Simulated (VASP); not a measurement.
Wanted: the native input for a VASP 6.6.1 run.

```yaml
Task: single point
Functional: LDA
Potentials_or_basis: VASP PAW LDA potentials, release 64 (Pb_d, Hf_pv, O)
Cutoff: 900 eV
k_mesh: 9 × 9 × 9
Occupations: gaussian, width 0.05 eV
Spin: no spin polarisation
Further_INCAR_settings: ADDGRID = False; ALGO = Normal; EDIFF = 1e-08
```

The structure of HfPbO3 lies in POSCAR:

```
HfPbO3
1.0
    4.1554810000      0.0000000000      0.0000000000
    0.0000000000      4.1554810000      0.0000000000
    0.0000000000      0.0000000000      4.1554810000
Pb Hf O
1 1 3
Direct
   -0.0033750000      0.0099590000      0.0182140000
    0.5032090000      0.4786020000      0.4711630000
    0.5013340000      0.5095200000     -0.0130380000
    0.4712290000      0.0037690000      0.5131730000
   -0.0141920000      0.4955930000      0.4810690000
```

The cell comes from a database or a generator and needn't be the stable form of this composition.

The cell isn't the ideal one: grid = ENCUT=900 k=9x9x9 ISMEAR=0 SIGMA=0.05 PREC=Accurate EDIFF=1e-08 LREAL=False ADDGRID=False LASPH=True; atoms moved at random, drawn with an rms of 0.1 Å.

The input as run:

INCAR

```
SYSTEM = HfPbO3
PREC = Accurate
ENCUT = 900
EDIFF = 1E-8
ISMEAR = 0
SIGMA = 0.05
LREAL = .FALSE.
LASPH = .TRUE.
NELM = 100
ALGO = Normal
ISIF = 2
LWAVE = .FALSE.
LCHARG = .FALSE.
ADDGRID = .FALSE.
```

KPOINTS

```
regular mesh
0
G
  9 9 9
  0 0 0
```

Potentials or basis: VASP PAW LDA potentials, release 64 (Pb_d, Hf_pv, O).

Launch:

```console
$ cat potpaw_LDA.64/Pb_d/POTCAR potpaw_LDA.64/Hf_pv/POTCAR potpaw_LDA.64/O/POTCAR > POTCAR
$ mpirun -np 1 vasp_std > vasp.out
```

Results of the run:

- Pressure: -8.7 GPa
- Largest force: 1.639 eV/Å
- Band gap on the k mesh: 2.44 eV, indirect (least direct gap 2.54 eV)

Caveat: spin-orbit coupling is left out, which as a rule narrows the gap of such compounds by several tenths of an eV; an odd mesh through Γ misses points on the zone boundary, where band edges often lie.

It took 20 min on 1 thread of Intel(R) Xeon(R) Platinum 8259CL CPU @ 2.50GHz (Skylake/Cascade Lake), on a shared host, peak memory 1.4 GiB.
